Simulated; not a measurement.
**LaIr₃B₂**

Method: r²SCAN, scalar-relativistic; no spin polarisation; PAW, 500 eV, Γ-centred 6×6×10 mesh, 0.05 eV Gaussian smearing; PAW files: the program's generated set soft_2.

```yaml
crystal:
  lattice:
    - [5.57332, 0.00000, 0.00000]
    - [-2.78666, 4.82664, 0.00000]
    - [0.00000, 0.00000, 3.09580]
  atoms:
    - { symbol: La, position: [0.00000, 0.00000, 0.00000] }
    - { symbol: B, position: [0.33333, 0.66667, 0.00000] }
    - { symbol: B, position: [0.66667, 0.33333, 0.00000] }
    - { symbol: Ir, position: [0.50000, 0.00000, 0.50000] }
    - { symbol: Ir, position: [0.50000, 0.50000, 0.50000] }
    - { symbol: Ir, position: [0.00000, 0.50000, 0.50000] }
```

The chain of runs began from a cell as deposited in COD, expanded in volume.

The cell has space group P6/mmm (read at 0.01 Å). In it the stress is -0.03, -0.03, 0.05, 0.00, 0.00, 0.00 GPa, so the shape isn't fully relaxed, and the largest force component 0.000 eV/Å. Each change below starts from this cell, without further relaxation. Stress is in GPa, positive in compression, in the order xx, yy, zz, yz, xz, xy; energies are counted from the cell above and are free energies with the smearing's entropy, which match forces and stress in a metal.

One atom was moved along a Cartesian axis, and these forces appeared. Which atom, and about how far?
```tsv
atom	Fx (eV/Å)	Fy	Fz
La1	0.000	0.000	0.078
B2	-0.013	0.007	0.125
B3	0.013	-0.007	0.125
Ir4	0.000	0.000	-0.022
Ir5	0.000	0.000	-0.284
Ir6	0.000	0.000	-0.022
```

Atom 5 (Ir) is moved by 0.05 Å along z; the energy changes by 7.1 meV per cell.

What stress follows from an engineering strain of -1 % in zz, atoms carried along?

2.04, 2.04, 3.05, 0.00, 0.00, 0.00 GPa; the energy changes by 8.4 meV per cell.
The change of the stress over the strain gives a clamped-atom stiffness of about 300 GPa for this component, a secant value that lies under the elastic constant in tension and over it in compression, by several per cent for each per cent of strain.
In a harmonic crystal the energy would rise by V(½Cε² − σ₀ε), with σ₀ the stress of the unstrained cell, = 8.1 meV, close to the run's value; the rest is anharmonic or numerical.

All atoms and the cell are disturbed at random:
```
CELL_PARAMETERS angstrom
5.58757 -0.00446 -0.03601
-2.79764 4.86645 0.01957
-0.02000 0.00101 3.08741
ATOMIC_POSITIONS crystal
La 0.01711 0.02842 0.02555
B 0.34990 0.69964 0.03181
B 0.64844 0.29756 0.96584
Ir 0.49030 0.97340 0.50951
Ir 0.47735 0.49549 0.46336
Ir 0.01689 0.50549 0.50394
```
Give the energy change, the stress and the forces.

1207.3 meV per cell; stress 4.20, 5.26, 8.32, 2.54, 2.01, 0.35 GPa.
```tsv
atom	Fx (eV/Å)	Fy	Fz
La1	-0.186	-1.235	-0.505
B2	-0.375	-2.208	-2.287
B3	-0.022	2.084	0.993
Ir4	0.020	3.590	0.670
Ir5	3.769	-0.982	0.924
Ir6	-3.206	-1.249	0.205
```

Spin–orbit coupling, which matters for such heavy elements, is left out.

Time and hardware: 4 timed runs behind this (r2SCAN single point; inputs of 6 atoms) needed 9.1 to 45 s of wall time each, on 4 threads of Arm Neoverse V1. Launch command: `dft run input.yaml --threads 4 --pin off --max-ram 8192MiB --backend cpu --events-out ev --progress --plain --runs-dir out`. The hosts were shared with other jobs. The program was a development build.
